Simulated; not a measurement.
CaPd5 under pressure: fit and missing row

CaPd5, P6/mmm, a = 5.260 Å, c = 4.381 Å. The structure is a COD entry; whether it is the stable form wasn't checked. The program: PBEsol, PAW, 420 eV, Γ-centred 12×12×8 mesh on 6 atoms, Gaussian smearing 0.10 eV; no spin polarisation. Cell and atoms are relaxed at each pressure, and no other structure is tried, so the rows at high pressure may lie past a change of phase.

```tsv
V (Å³/atom)	P (GPa)
12.893	90.01
14.134	50.00
15.344	25.00
16.264	11.98
17.019	4.03
?	0.99
17.496	0.00
17.626	-1.00
```

Question: Take V0 = 17.496 Å³/atom, fit the third-order Birch–Murnaghan form to the other rows, and predict the missing volume.

Answer: With the Eulerian strain f = ½[(V0/V)^(2/3) − 1] and y = P/[3f(1 + 2f)^(5/2)], the form is the line y = B0 + 1.5 B0 (B0′ − 4) f. Rows (f, y): 0.11286, 159.8; 0.07644, 152.8; 0.04572, 146.5; 0.02494, 141.8; 0.00930, 137.9; -0.00246, 137.2. Means f = 0.04447, y = 146.00; Σ(Δf)² = 0.009522, ΣΔfΔy = 1.942; the slope is their ratio. y = 136.9 + 203.9 f GPa, so B0 = 136.9 GPa and B0′ = 4 + 2 × (203.9)/(3 × 136.9) = 4.99. P = 0.99 GPa is met at f = 0.00237 (y = 137.38), so V = V0 (1 + 2f)^(−3/2) = 17.372 Å³/atom. The run gave 17.370 Å³/atom, so the fit is 0.002 Å³/atom too high, within the rms miss on the fitted rows (0.002 Å³/atom).

The mesh isn't the same in all rows (12×12×8, 12×12×10).

Time and hardware: 8 of the runs behind this (inputs of 6 atoms) needed 32 s to 2.6 min of wall time each (median 37 s), on one thread of AMD EPYC 9R45 (Zen 5) or Arm Neoverse V1. For example: PBEsol cell relaxation, 2.6 min. The hosts were shared, so the times are rough. The program was a development build.
